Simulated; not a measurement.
**Energy landscape near a KBiS₂ structure**

Level of theory: DFT PBEsol, scalar-relativistic, plane waves, PAW.

Cutoff 420 eV; k points 9×9×9 on the computed 4-atom cell (Γ-centred); Gaussian smearing, width 0.02 eV; no spin polarisation.

Reference cell:

```yaml
crystal:
  lattice:
    - [2.06440, 1.19188, 7.36347]
    - [-2.06440, 1.19188, 7.36347]
    - [0.00000, -2.38376, 7.36347]
  atoms:
    - { symbol: K, position: [0.50000, 0.50000, 0.50000] }
    - { symbol: Bi, position: [0.00000, 0.00000, 0.00000] }
    - { symbol: S, position: [0.73773, 0.73773, 0.73773] }
    - { symbol: S, position: [0.26227, 0.26227, 0.26227] }
```

Each variant moves atoms of this cell by the vectors given, if any (Å), and then applies a symmetric strain (tensor components, Cartesian axes). The reference cell isn't relaxed at this level. Energies are per atom at zero smearing, counted from the lowest variant. Pressure is positive in compression.

1. strain (xx yy zz yz xz xy, %) -4.05 -3.08 -3.45 0.88 -0.90 2.00; moves: K1 (0.009, 0.034, -0.010); Bi2 (-0.027, -0.008, 0.035); S3 (-0.014, 0.029, -0.066); S4 (0.033, -0.055, 0.040)
2. strain (xx yy zz yz xz xy, %) 5.78 5.78 -0.22 0.00 0.00 0.00; moves: S3 (0.000, 0.000, 0.085); S4 (0.000, 0.000, -0.085)
3. strain (xx yy zz yz xz xy, %) -1.98 -1.98 -7.98 0.00 0.00 0.00; moves: S3 (0.000, 0.000, 0.212); S4 (0.000, 0.000, -0.212)
4. strain (xx yy zz yz xz xy, %) 0.48 0.48 -1.02 0.00 0.00 0.00; moves: S3 (0.000, 0.000, -0.085); S4 (0.000, 0.000, 0.085)

```
result  ΔE (meV/atom) P (GPa) largest force (eV/Å) gap on mesh (eV)
     A           63.7     3.41                  1.00              1.51
     B           56.3     6.81                  1.32              1.15
     C           97.4    -5.98                  0.90              1.22
     D            0.0     0.24                  0.52              1.12
```

**Question.** Which variant gave which result?

**Answer.** A is 3, B is 1, C is 2, D is 4.

Spin-orbit coupling is left out, which matters for the bands of heavy elements. An odd mesh misses points on the zone edge, so a gap read on it can be too wide.

Run times: 4 timed runs behind this (PBEsol single point; inputs of 4 atoms) took 24 s to 2.5 min of wall time each, on one thread (processor not recorded). Launch command: `dft run input.yaml --threads 1 --pin off --max-ram 1331MiB --backend cpu --events-out ev --progress --plain --runs-dir out`. The program was a development build.
